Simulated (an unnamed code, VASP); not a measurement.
# One calculation of FeBiO3, two programs

```
Fe Bi O
1.0
     2.78471    1.60775    2.29756
    -2.78471    1.60775    2.29756
     0.00000   -3.21551    2.29756
Fe Bi O
1 1 3
Direct
  0.50000 0.50000 0.50000
  0.00000 0.00000 0.00000
  0.00000 0.50000 0.50000
  0.50000 0.00000 0.50000
  0.50000 0.50000 0.00000
```

Alike in both runs: task single point; functional PBEsol; k mesh 5 × 5 × 5; occupations gaussian, width 0.05 eV; collinear spin; Hubbard terms Fe d U = 3.0 eV.

```csv
,VASP,unnamed code
version,VASP 6.6.1,unnamed code
potentials or method,"VASP PAW PBE potentials, release 64 (Fe, Bi_d, O)","scalar-relativistic, plane waves, PAW"
plane-wave cutoff (eV),520,420
valence electrons in the cell,41,49
```

```csv
,VASP,unnamed code,unnamed code less VASP
gap on the k mesh at the Fermi level (eV),0.05,none,-
pressure (GPa),-7.8,-9.8,-2.04
largest component of the traceless stress (GPa),0.93,0.87,-0.063
net moment per atom (μB),1.00,0.86,-0.142
size of the moment on the site where the two differ most (μB),4.28,3.57,-0.704
```

The net moments differ so much that the two runs ended in different magnetic states, which moves the other rows too. Site moments also hang on the region over which each program counts them. The programs project onto different local orbitals, so the same U acts differently. A gap of «none» marks a metal or a gap that the smearing closes. The two sets of potentials don't hold the same shells in valence. The unnamed code warned: «filled_band_counts_differ_across_k_points».

Caveats: the PAW data sets were made with another functional, which shifts forces and pressure a little (VASP); spin-orbit coupling is left out, which as a rule narrows the gap of such compounds by several tenths of an eV; an odd mesh through Γ misses points on the zone boundary, where band edges often lie; a cell with one magnetic atom can't hold antiferromagnetic order, which such compounds often take. The state reached can hang on the start; a lower one may exist.

Run times:

|  | VASP | unnamed code |
| --- | --- | --- |
| wall time | not given | 3 s |
| run on | 1 core | 4 threads |
| processor | Intel Xeon Platinum 8488C (Sapphire Rapids) | Arm Neoverse V2 |
| launch command | `mpirun -np 1 vasp_std > vasp.out` | `dft run input.yaml --threads 4 --pin off --max-ram 6144MiB --backend cpu --events-out ev --progress --plain --runs-dir out` |

Each run was timed once on a host shared with other jobs, which can slow it. A run may also have computed things that aren't shown. The unnamed code was a development build. These times show the scale of the cost.
